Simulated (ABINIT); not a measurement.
The system is PbO (Litharge).

```
Pb O
1.0
     3.99000    0.00000    0.00000
     0.00000    3.99000    0.00000
     0.00000    0.00000    5.01000
Pb O
2 2
Direct
  0.50000 0.00000 0.76000
  0.00000 0.50000 0.24000
  0.50000 0.50000 0.00000
  0.00000 0.00000 0.00000
```

Base run:

| Property | Result |
| --- | --- |
| Program | ABINIT 10.8.3 (patched build) |
| Functional | PBE |
| Potentials or basis | JTH PAW PBE v2.0 |
| Cutoff | 626 eV |
| k mesh | 4 × 4 × 4 |
| Occupations | fermi-dirac, width 0.05 eV |
| Spin | no spin polarisation |

Its results: band gap on the k mesh 1.16 eV, indirect (least direct gap 2.11 eV); pressure 3.0 GPa; largest force 0.013 eV/Å.

The run is repeated on the same cell with these changes: k mesh from 4 × 4 × 4 to 3 × 3 × 2. What comes out?

Band gap on the k mesh 2.04 eV, indirect (least direct gap 2.41 eV); pressure 2.9 GPa; largest force 0.060 eV/Å.

Caveats: some runs use coarse meshes; spin-orbit coupling is left out, which as a rule narrows the gap of such compounds by several tenths of an eV; an odd mesh through Γ misses points on the zone boundary, where band edges often lie (some runs).

Not every run made on this cell is shown here.

Time and hardware: of two timed runs behind this (PBE single point; inputs of 4 atoms), the shorter took 67 s of wall time and the longer 2.6 min, on one thread of Intel Xeon at 2.7 GHz. Launch command: `abinit run.abi > log 2>&1`. The hosts were shared, so the times are rough.
